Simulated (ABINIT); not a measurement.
Runs of ABINIT 10.8.3 (patched build) on ScGa3. Symmetry: Pm-3m, No. 221, cubic system. The conventional cell has a = 4.095 Å, b = 4.095 Å, c = 4.095 Å, α = 90.00°, β = 90.00°, γ = 90.00°. Ga (site symmetry 4/mmm) has 8 Ga at 2.90 Å and 4 Sc at 2.90 Å as nearest neighbours. Around Sc (site symmetry m-3m) lie 12 Ga at 2.90 Å. 

```tsv
task	level	k mesh	mesh quality	gap on the mesh (eV)	pressure (GPa)
single point	LDA	4 × 4 × 4	coarse	none	(a)
single point	LDA	9 × 9 × 9	not flagged	none	-5.7
band structure	LDA-PZ	7 × 7 × 7	not flagged	none	-5.6
single point	LDA	3 × 3 × 3	coarse	none	-6.6
single point	LDA	6 × 6 × 6	not flagged	none	-5.7
band structure	LDA	7 × 7 × 7	not flagged	none	-5.6
```

Alike in all rows: potentials or basis JTH PAW LDA v2.0; no spin polarisation; cell as given; cutoff (eV) 463; smearing fermi-dirac 0.05 eV.

**Question.** Fill in the values left out.

**Answer.** (a) -4.7.

Caveats: some runs use coarse meshes.

A k mesh can miss the band edges, and the runs leave out spin-orbit coupling on Ga.

A gap of «none» marks a metal or a gap under the smearing width.

Not every run made on this cell is shown here.

Wall times with 4 atoms in the input: LDA single point (4 runs), 9.8 to 53 s each; LDA band structure, 78 s; LDA-PZ band structure, 1.8 min. They ran on one thread of Arm Neoverse V2 or Intel Xeon Platinum 8488C (Sapphire Rapids). Launch command: `abinit run.abi > log 2>&1`. Each time covers all that its run computed. The hosts were shared, so the times are rough.
